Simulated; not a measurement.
# What strain does to MgCdTe2 (P-4m2)

A 4-atom cell of MgCdTe2 (P-4m2) from a materials database, relaxed with r2SCAN in a plane-wave code. Space group P-4m2 (No. 115), tetragonal; conventional cell a = 4.613 Å, c = 6.486 Å, 34.50 Å³ an atom. Mg has 4 Te at 2.80 Å; Cd has 4 Te at 2.84 Å; Te has 2 Mg at 2.80 Å and 2 Cd at 2.84 Å.

The axes x, y and z are those of this cell:
```xyz
4
Lattice="4.6130 0.0000 0.0000 0.0000 4.6130 0.0000 0.0000 0.0000 6.4856" Properties=species:S:1:pos:R:3 pbc="T T T"
Mg    2.3065    2.3065    3.2428
Cd    0.0000    0.0000    0.0000
Te    0.0000    2.3065    1.6584
Te    2.3065    0.0000    4.8273
```

Unstrained: The PBE gap is direct at Γ: 1.460 eV. The r2SCAN gap is direct at Γ: 2.002 eV. The HSE06 gap is direct at Γ: 2.312 eV. Meshes: PBE 6×6×4, r2SCAN 6×6×4, HSE06 4×4×4. Strains are changes of length per length. After each strain the atoms were relaxed again with r2SCAN within the symmetry that the strain leaves, so tilts or polar shifts that break it weren't tested; points keep the names that they have in the unstrained zone. Calculated for a static, non-magnetic cell.

Changes of the least gap in eV (an overlap counts as a negative gap):
```json
{"strain": "epitaxial -1.35 % in the xy plane, free normal strain +1.78 %", "volume change (%)": "-0.9", "space group": "P-4m2", "PBE": "+0.005", "r2SCAN": "+0.010", "HSE06": "+0.008", "energy rise, r2SCAN (meV/atom)": "1.6"}
```

Epitaxial -1.35 % in the xy plane, free normal strain +1.78 %. HSE06: the gap goes from 2.312 to 2.320 eV (+0.008 eV); with r2SCAN the top three valence levels at Γ, grouped 2+1 from the top over 41 meV, become 2+1 over 140 meV. Stress change with r2SCAN, compression positive: xx +0.56, yy +0.56, zz +0.01 GPa.

No spin-orbit coupling is included; it can move band edges with weight on the heavy atoms by tenths of an eV.

The meshes of the hybrids are coarse, so their gaps aren't converged to the digits shown.

The splittings at Γ are without spin-orbit coupling, which regroups them where it is of like size or larger.

Wall time of the runs with 4 atoms in the input: PBE single point (2 runs), 5.4 to 7.5 s each; r2SCAN single point (2 runs), 12 to 21 s each; HSE06 single point (2 runs), 1.7 to 2.4 min each. They ran on 4 threads of Arm Neoverse N1 or Arm Neoverse V1. Launch command of the longest: `dft run input.yaml --threads 4 --pin off --max-ram 3686MiB --backend cpu --events-out ev --progress --plain --runs-dir out`. The times give a sense of scale, and aren't a controlled comparison. The hosts were shared, and the program was a development build.
